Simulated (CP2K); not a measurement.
**TiP under changes of volume**

One of the cells (18.905 Å³/atom); the others are scaled copies at fixed shape and fractional positions:

```
Ti P
1.0
     4.23391    0.00000    0.00000
    -2.11696    3.66667    0.00000
     0.00000    0.00000    4.87092
Ti P
2 2
Direct
  0.33333 0.66667 0.25000
  0.66667 0.33333 0.75000
  0.66667 0.33333 0.25000
  0.33333 0.66667 0.75000
```

The cell comes from a database or a generator and needn't be the stable form of this composition.

- Program: CP2K 2026.2
- Functional: PBEsol
- Potentials or basis: POTENTIAL_UZH Ti GTH-PBE-q12, P GTH-PBE-q5; TZVP-MOLOPT-PBE-GTH basis
- Density cutoff: 6123 eV
- k mesh: 7 × 7 × 6
- Occupations: fermi-dirac, width 0.05 eV
- Spin: no spin polarisation

```csv
volume (Å³/atom),energy over the lowest point (meV/atom),pressure (GPa)
17.770,8.04,4.3
18.148,1.08,1.7
18.526,0.00,-0.7
18.905,?,?
19.283,13.32,-4.7
19.661,26.67,-6.5
20.039,43.91,-8.0
```

**Question.** What does the run at 18.905 Å³/atom give?

**Answer.** Energy over the lowest point 4.30 meV/atom; pressure -2.8 GPa.

Worked out: A Birch-Murnaghan fit of order 3 (a polynomial in V^(-2/3)) to the other rows has its minimum at 18.41 Å³/atom with B0 = V·E''(V) = 113 GPa and B' = 4.1 at fixed shape and positions, which overstates the stiffness. It gives 4.27 meV/atom at 18.905 Å³/atom, against the run's 4.30, and -dE/dV = -2.9 GPa, against -2.8.

Energies are extrapolated to zero smearing.

Caveats: the potentials were made for another functional, which shifts forces and pressure; the basis of atomic orbitals isn't converged, which shifts pressures, moduli and gaps.

Time and hardware: 7 timed runs behind this (PBEsol single point; inputs of 4 atoms) needed 25 to 34 s of wall time each (median 27 s), on 3 MPI ranks of Arm Neoverse V2. Launch command: `OMP_NUM_THREADS=1 mpirun -n 3 cp2k.psmp -i tip_eos.inp -o tip_eos.out`. The hosts were shared with other jobs.
